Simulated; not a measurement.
# HgS under changes of volume

One of the cells (21.736 Å³/atom); the others are scaled copies at fixed shape and fractional positions:

```xyz
2
Lattice="0.0000 2.7908 2.7908 2.7908 0.0000 2.7908 2.7908 2.7908 0.0000" Properties=species:S:1:pos:R:3 pbc="T T T"
Hg    0.0000    0.0000    0.0000
S     2.7908    2.7908    2.7908
```

Measurements of this composition are mostly on another form, of space group No. 152.

- Program: an electronic-structure code
- Functional: PBE
- Potentials or basis: JTH PAW
- Cutoff: 870 eV (not typed: the program's choice for these potentials)
- k mesh: 8 × 8 × 8
- Occupations: fermi-dirac, width 0.05 eV
- Spin: no spin polarisation

```tsv
volume (Å³/atom)	energy over the lowest point (meV/atom)	pressure (GPa)
20.431	?	?
20.866	4.98	2.5
21.301	0.50	0.9
21.736	0.00	-0.5
22.170	3.01	-1.7
22.605	9.11	-2.8
23.040	17.94	-3.7
```

Q: What does the run at 20.431 Å³/atom give?

A: Energy over the lowest point 13.96 meV/atom; pressure 4.2 GPa.

Worked out: A Birch-Murnaghan fit of order 3 (a polynomial in V^(-2/3)) to the other rows has its minimum at 21.57 Å³/atom with B0 = V·E''(V) = 67 GPa and B' = 5.3. It gives 13.98 meV/atom at 20.431 Å³/atom, against the run's 13.96, and -dE/dV = 4.2 GPa, against 4.2.

Energies are extrapolated to zero smearing.

Time and hardware: 7 timed runs behind this (PBE single point; inputs of 2 atoms) took 1.6 to 2.1 s of wall time each (median 1.7 s), on 2 threads of Arm Neoverse V1. Launch command: `dft run input.yaml --threads 2 --pin off --max-ram 5120MiB --backend cpu --events-out ev --progress --plain --runs-dir out`. The hosts were shared, so the times are rough. The program was a development build.
